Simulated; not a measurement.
Input and command of a calculation (plane waves; scalar-relativistic PAW potentials unless the input names others):

```yaml
crystal:
  lattice:
    - [0.0, 1.8075, 1.8075]
    - [1.8075, 0.0, 1.8075]
    - [1.8075, 1.8075, 0.0]
  atoms:
    - { symbol: Cu, position: [0.0, 0.0, 0.0] }
basis:
  ecutwfc: 500
kpoints:
  mp_grid: { grid: [20, 20, 20] }
hamiltonian:
  xc: gga
scf:
  occupations: { method: gaussian, width: 0.1 }
  max_iter: 75
output:
  forces: true
  eigenvalues: true
  stress: true
```

```bash
dft run input.yaml --threads 1 --pin off --max-ram 2560MiB --backend cpu --events-out ev --progress --plain --runs-dir out
```

Q: What will the program do with this input?

A: The program refuses it, because of an unknown functional (hamiltonian.xc: "r2scan" → "gga"). With the sound run's settings it is accepted.

Abridged log:
```
Error: YAML parse error: error: line 13 column 7: hamiltonian.xc: unknown variant `gga`, expected one of `lda`, `lda-pw`, `pw92`, `pbe`, `pbesol`, `rpbe`, `revpbe`, `blyp`, `pbe0`, `revpbe0`, `b3lyp`, `b3lyp5`, `hse06`, `wpbeh`, `hiss`, `lc_wpbe`, `cam_b3lyp`, `hf`, `r2scan`, `r2scanh`, `r2scan0`, `r2scan50`
  --> <input>:13:7
   |
11 |   mp_grid: { grid: [20, 20, 20] }
12 | hamiltonian:
13 |   xc: gga
   |       ^ hamiltonian.xc: unknown variant `gga`, expected one of `lda`, `lda-pw`, `pw92`, `pbe`, `pbesol`, `rpbe`, `revpbe`, `blyp`, `pbe0`, `revpbe0`, `b3lyp`, `b3lyp5`, `hse06`, `wpbeh`, `hiss`, `lc_wpbe`, `cam_b3lyp`, `hf`, `r2scan`, `r2scanh`, `r2scan0`, `r2scan50`
14 | scf:
15 |   occupations: { method: gaussian, width: 0.1 }
   |
```